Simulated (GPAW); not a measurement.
# VWC2 (R-3m) in GPAW: single point with PBEsol

Aim: the single point of VWC2 with PBEsol.

Program: GPAW 26.7.0. These are calculated values, not measurements. Logs are shortened: lines on timing, memory, paths and dates and some standing lists are left out, and cuts for length are marked. The log counts tension as positive stress, the text compression.

### Step 1. The undisturbed crystal

It takes space group R-3m (No. 166, trigonal). The conventional cell has a = 3.034 Å, b = 3.034 Å, c = 14.802 Å, α = 90.00°, β = 90.00°, γ = 120.00°. W (site symmetry -3m) has 6 C at 2.17 Å as nearest neighbours. V (site symmetry -3m) has 6 C at 2.11 Å as nearest neighbours. Around C (site symmetry 3m) lie 3 V at 2.11 Å and 3 W at 2.17 Å.

The cell comes from a database or a generator and needn't be the stable form of this composition.

### Step 2. Single point, PBEsol, collinear spin, ferromagnetic start (atoms moved at random, drawn with an rms of 0.05 Å)

Contents of run.py:

```python
from ase import Atoms
from ase.dft.bandgap import bandgap
from ase.io import write
from ase.units import GPa
from ase.parallel import parprint
from gpaw import GPAW, PW, setup_paths

setup_paths.insert(0, '.')

atoms = Atoms(['W', 'V', 'C', 'C'],
              cell=[[1.5170411163, 0.8758640969, 4.933893193],
                    [-1.5170411163, 0.8758640969, 4.933893193],
                    [0.0, -1.7517281937, 4.933893193]],
              scaled_positions=[[-0.030118, 0.00358, 0.028769],
                                [0.484704, 0.514171, 0.4992],
                                [0.264473, 0.24655, 0.226976],
                                [0.742826, 0.761228, 0.760573]],
              pbc=True)
atoms.set_initial_magnetic_moments([0.0, 2.0, 0.0, 0.0])

calc = GPAW(mode=PW(800),
            xc='PBEsol',
            kpts={'size': (10, 10, 10), 'gamma': True},
            occupations={'name': 'fermi-dirac', 'width': 0.05},
            nbands=33,
            convergence={'density': 1e-05, 'energy': 1e-05},
            maxiter=150,
            txt='gpaw.txt')
atoms.calc = calc
energy = atoms.get_potential_energy()
forces = atoms.get_forces()
stress = atoms.get_stress()
calc.write('gs.gpw')
write('result.traj', atoms)
parprint(f'Energy: {energy:.6f} eV')
parprint('Forces (eV/A):')
parprint(forces.round(4))
parprint('Stress (GPa):', (stress / GPa).round(3))
parprint('Moments:', calc.get_magnetic_moments().round(3))
parprint('Fermi level:', round(calc.get_fermi_level(), 4), 'eV')
parprint(f'Gap: {bandgap(calc)[0]:.4f} eV, direct: {bandgap(calc, direct=True)[0]:.4f} eV')
```

Potentials or basis: PAW data sets generated in the run's folder for this functional, pw.

Started as:

```console
> gpaw-setup -f PBEsol C V W
> OMP_NUM_THREADS=1 mpirun -n 4 gpaw python run.py
```

gpaw.txt:

```text
__  _  _
 | _ |_)|_||  |
 |__||  | ||/\| - 26.7.0

Input parameters:
  mode=PW(ecut=800.0),
  convergence={'density': 1e-05, 'energy': 1e-05},
  kpts=MonkhorstPack(size=(10, 10, 10), gamma=True),
  maxiter=150,
  nbands=33,
  occupations=Occupations(name='fermi-dirac', width=0.05),
  xc=XC(name='PBEsol')

Diagonalizing LCAO Hamiltonian
Converting LCAO to pw mode

       C

       V

        C

       W

Atoms  # Å, Bohr magnetons
|   | symbol |         x |         y |         z |    initial magnetic moments |
|---|--------|-----------|-----------|-----------|-----------------------------|
| 0 |      W | -0.051121 | -0.073639 |  0.011008 | ( 0.0000,  0.0000,  0.0000) |
| 1 |      V | -0.044703 |  0.000416 |  7.391342 | ( 0.0000,  0.0000,  2.0000) |
| 2 |      C |  0.027190 |  0.049986 |  3.641208 | ( 0.0000,  0.0000,  0.0000) |
| 3 |      C | -0.027917 | -0.014970 | 11.173428 | ( 0.0000,  0.0000,  0.0000) |

Unit cell  # Å
| periodic |         x |         y |        z |  lengths |    angles |
|----------|-----------|-----------|----------|----------|-----------|
|      yes |  1.517041 |  0.875864 | 4.933893 | 5.235633 | 33.686355 |
|      yes | -1.517041 |  0.875864 | 4.933893 | 5.235633 | 33.686355 |
|      yes |  0.000000 | -1.751728 | 4.933893 | 5.235633 | 33.686355 |

Number of symmetries: 1
Symmetry operations  # r_c * U_cc + t_c -> r_c
|   | kind |            matrix            |
|---|------|------------------------------|
| 0 |  E   |  1, 0, 0,  0, 1, 0,  0, 0, 1 |

BZ-sampling:
  Number of BZ points: 1000
  Number of IBZ points: 504

  Monkhorst-Pack size: [10, 10, 10]
  Monkhorst-Pack shift: [0.05, 0.05, 0.05]

K-points  # in reciprocal-cell coordinates
|     |                                coordinates |     weight |
|-----|--------------------------------------------|------------|
|   0 | (  0.00000000,   0.00000000,   0.00000000) | 0.00100000 |
|   1 | (  0.00000000,   0.00000000,   0.10000000) | 0.00200000 |
|   2 | (  0.00000000,   0.00000000,   0.20000000) | 0.00200000 |
|   3 | (  0.00000000,   0.00000000,   0.30000000) | 0.00200000 |
|   4 | (  0.00000000,   0.00000000,   0.40000000) | 0.00200000 |
|   5 | (  0.00000000,   0.00000000,   0.50000000) | 0.00100000 |
|   6 | (  0.00000000,   0.10000000,  -0.40000000) | 0.00200000 |
|   7 | (  0.00000000,   0.10000000,  -0.30000000) | 0.00200000 |
|   8 | (  0.00000000,   0.10000000,  -0.20000000) | 0.00200000 |
|   9 | (  0.00000000,   0.10000000,  -0.10000000) | 0.00200000 |
| ... |                                            |            |
| 503 | (  0.50000000,   0.50000000,   0.50000000) | 0.00100000 |

Plane wave coefficients: 2040
Cutoff: 800.0 eV

Spin-components: 2 (collinear spins)
Bands:           33
Projectors:      22
Spin-degeneracy: 1
Datatype:        complex128

Parallelization:
  kpt:    4
  domain: 1
  band:   1

Density:
  Valence electrons: 35.0
  Components: 2
  Grid points: [35 35 35]
  Charge: 0.0  # |e|

Potential:
[... 60 lines left out ...]
      type: gauss
      rc: 0.20  # [Å]
      lmax: 2
    cutoffs:
      filter: 1.14  # [Å]
      core: 1.14  # [Å]
    projectors
    | kind |    occ | energy [eV] | rcut [Å] |
    |------|--------|-------------|----------|
    |   2s |  2.000 |     -13.648 |    0.635 |
    |   2p |  2.000 |      -5.232 |    0.635 |
    |    s |        |      13.563 |    0.635 |
    |    p |        |      21.979 |    0.635 |
    |    d |        |       0.000 |    0.635 |

    Using partial waves for C as LCAO basis

Reference energy: -466481.433645  # eV

eigensolver:
  PPCG
  Converge bands: occupied
  niter=2

density mixing:
  MSR1-Mixer
  Pratt-step length: 0.05
  Maximum mixing coefficient: 0.75
  Old densities: 10
  SVD Regularization: 0.005
  Good broyden scale: 1.0
  Trust region scale: 1.0
  Backstep threshold: 4.0
  History deletion threshold: 6.0
  Fourier metric: weight=20.0, sigma=0.015

occupation numbers:
  Fermi-Dirac:
    width: 0.0500  # eV

poisson solver:
  ecut: 6400.0  # eV

xc functional:
  name: PBEsol with 2 nearest neighbor stencil

convergence criteria:
- Maximum integral of absolute [dens]ity change: 1e-05 electrons / valence electron
- Maximum [total energy] change in last 3 cyles: 1e-05 eV / valence electron
- Maximum integral of absolute [eigenst]ate change: 4e-08 eV^2 / valence electron
maximum number of iterations: 150

SCF iterations
|iter     | |      energy | eigst |  dens |  magmom |
|---------|-|-------------|-------|-------|---------|
|iter:   1| |  -45.114569 | +0.30 |       |  +2.0026|
|iter:   2| |  -43.729243 | -1.92 | -0.77 |  +1.9389|
|iter:   3| |  -41.358280 | -1.14 | -0.84 |  +1.3964|
|iter:   4| |  -42.175097 | -2.18 | -1.37 |  +1.1790|
|iter:   5| |  -41.355045 | -2.34 | -1.09 |  +1.1027|
|iter:   6| |  -41.411732 | -3.32 | -1.62 |  +0.7281|
|iter:   7| |  -41.440721 | -3.58 | -1.98 |  +0.3654|
|iter:   8| |  -41.455100 | -3.61 | -2.09 |  +0.1534|
|iter:   9| |  -41.455816 | -3.80 | -2.36 |  +0.0971|
|iter:  10| |  -41.456239 | -4.29 | -2.54 |  +0.0283|
|iter:  11| |  -41.456370 | -5.43 | -3.08 |  +0.0118|
|iter:  12| |  -41.456391c| -6.07 | -3.49 |  +0.0003|
|iter:  13| |  -41.456392c| -7.65c| -4.05 |  +0.0008|
|iter:  14| |  -41.456392c| -7.67c| -4.55 |  +0.0001|
|iter:  15| |  -41.456392c| -8.19c| -5.11c|  -0.0000|

Converged in 15 steps
Energy contributions relative to reference atoms: (reference = -466481.433645)

Energy contributions:
  Kinetic:          13.560586
  Coulomb:         -17.067739
  Zero:              0.160047
  External:          0.000000
  Xc:              -38.098759
  Entropy:          -0.021053
  Spinorbit:         0.000000
  ----------------------------
  Free energy:     -41.466918
  Extrapolated:    -41.456392

dipole moment: (10.647914, 5.874979, -18.289829)  # |e|*Ang

Total magnetic moment: (0.000000, 0.000000, -0.000047)

Local magnetic moments
|        x |        y |         z |
|----------|----------|-----------|
| 0.000000 | 0.000000 |  0.000055 |  # W    0
| 0.000000 | 0.000000 | -0.000087 |  # V    1
| 0.000000 | 0.000000 | -0.000002 |  # C    2
| 0.000000 | 0.000000 | -0.000001 |  # C    3

Fermi level: 13.402
Eigenvalues  # (at kpt = [0.000, 0.000, 0.000])
| band index |      eig [eV] | occ [0-1] |      eig [eV] | occ [0-1] |
|------------|---------------|-----------|---------------|-----------|
|          0 |       -61.481 |     1.000 |       -61.481 |     1.000 |
|        ... |               |           |               |           |
|         10 |         4.729 |     1.000 |         4.729 |     1.000 |
|         11 |         7.925 |     1.000 |         7.925 |     1.000 |
|         12 |         7.948 |     1.000 |         7.948 |     1.000 |
|         13 |        11.399 |     1.000 |        11.399 |     1.000 |
|         14 |        11.468 |     1.000 |        11.468 |     1.000 |
|         15 |        11.604 |     1.000 |        11.604 |     1.000 |
[... 8 lines left out ...]
|         24 |        19.423 |     0.000 |        19.423 |     0.000 |
|         25 |        21.085 |     0.000 |        21.085 |     0.000 |
|        ... |               |           |               |           |
|         32 |        33.944 |     0.000 |        33.789 |     0.000 |

No gap
No difference between direct/indirect transitions

Forces  # eV/Ang
|        x |        y |        z |
|----------|----------|----------|
|  0.51129 |  0.56916 |  0.15882 |  # W    0
|  0.32514 |  0.33001 | -0.04316 |  # V    1
| -0.87718 | -0.90674 |  0.40116 |  # C    2
|  0.04077 |  0.00760 | -0.51680 |  # C    3

Stress tensor  # eV/Ang^3
|         x |         y |         z |
|-----------|-----------|-----------|
|  0.053373 | -0.004042 | -0.009734 |
| -0.004042 |  0.057075 | -0.001522 |
| -0.009734 | -0.001522 |  0.053474 |

# Writing to gs.gpw (mode='')
```

stdout:

```text
<dir> UserWarning: The angles between your unit-cell vectors are 33.7, 33.7 and 33.7 degrees.  Results may be wrong!  Please Niggli-reduce your unit-cell so that the angles are closer to 90 degrees:

  from ase.build import niggli_reduce
  niggli_reduce(atoms)

  warnings.warn(
<dir> UserWarning: The angles between your unit-cell vectors are 33.7, 33.7 and 33.7 degrees.  Results may be wrong!  Please Niggli-reduce your unit-cell so that the angles are closer to 90 degrees:

  from ase.build import niggli_reduce
  niggli_reduce(atoms)

  warnings.warn(
<dir> UserWarning: The angles between your unit-cell vectors are 33.7, 33.7 and 33.7 degrees.  Results may be wrong!  Please Niggli-reduce your unit-cell so that the angles are closer to 90 degrees:

  from ase.build import niggli_reduce
  niggli_reduce(atoms)

  warnings.warn(
<dir> UserWarning: The angles between your unit-cell vectors are 33.7, 33.7 and 33.7 degrees.  Results may be wrong!  Please Niggli-reduce your unit-cell so that the angles are closer to 90 degrees:

  from ase.build import niggli_reduce
  niggli_reduce(atoms)

  warnings.warn(
Energy: -41.456392 eV
Forces (eV/A):
[[ 0.5113  0.5692  0.1588]
 [ 0.3251  0.33   -0.0432]
 [-0.8772 -0.9067  0.4012]
 [ 0.0408  0.0076 -0.5168]]
Stress (GPa): [ 8.551  9.144  8.567 -0.244 -1.56  -0.648]
Moments: [ 0. -0. -0. -0.]
Fermi level: 13.4019 eV
Gap: 0.0000 eV, direct: 0.0000 eV
```

Run time: 20 min. Hardware: 4 MPI ranks of Arm Neoverse V1, shared host; peak memory 0.63 GiB.

Results:

```yaml
Free_energy: -41.4669 eV
Pressure: -8.8 GPa
Largest_force: 1.324 eV/Å
Band_gap_on_the_k_mesh: none (metal or under the smearing width)
Net_moment: 0.00 μB per cell
```

Forces in eV/Å, atoms in the order of the input:
```
W    0.511  0.569  0.159
V    0.325  0.330 -0.043
C   -0.877 -0.907  0.401
C    0.041  0.008 -0.517
```

Caveat: the program warned that so skewed a cell can give wrong results.
